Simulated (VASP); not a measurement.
Write the native input for VASP 6.6.1 that does the following.

```
Task                   : single point
Functional             : PBE
Potentials or basis    : VASP PAW PBE potentials, release 64 (Ti_sv, Rh_pv)
Cutoff                 : 520 eV
k mesh                 : 14 × 14 × 12
Occupations            : gaussian, width 0.1 eV
Spin                   : no spin polarisation
Dipole correction      : no
Further INCAR settings : ALGO = Fast; EDIFF = 1e-07; NBANDS = 20
```

The structure of TiRh lies in POSCAR:

```
TiRh
1.0
    3.0253293224      0.0000000000      0.0000000000
    0.0000000000      2.9516412604      0.0000000000
    0.0000000000      0.0000000000      3.3688872572
Ti Rh
1 1
Direct
    0.5000000000      0.5000000000      0.5000000000
    0.0000000000      0.0000000000      0.0000000000
```

The cell isn't the ideal one: uniaxial strain along a, b, c and atoms relaxed: +2.0 %.

The input as run:

INCAR

```
SYSTEM = TiRh
  PREC = Accurate
  ENCUT = 520
  EDIFF = 1E-7
  ISMEAR = 0
  SIGMA = 0.1
  LREAL = .False.
  LASPH = .True.
  NELM = 100
  ALGO = Fast
  ISIF = 2
  LWAVE = .False.
  LCHARG = .False.
  GGA = PE
  NBANDS = 20
```

KPOINTS

```
regular mesh
0
Gamma
  14 14 12
  0 0 0
```

Potentials or basis: VASP PAW PBE potentials, release 64 (Ti_sv, Rh_pv).

Command:

```sh
$ cat potpaw_PBE.64/Ti_sv/POTCAR potpaw_PBE.64/Rh_pv/POTCAR > POTCAR
$ mpirun -np 1 vasp_std > vasp.out
```

Results of the run:

```yaml
Pressure: -0.7 GPa
Band_gap_on_the_k_mesh: none (metal or under the smearing width)
```

Wall time 7.7 min on 1 thread of Intel(R) Xeon(R) Platinum 8559C (Emerald Rapids), with other jobs on the host, peak memory 0.37 GiB.
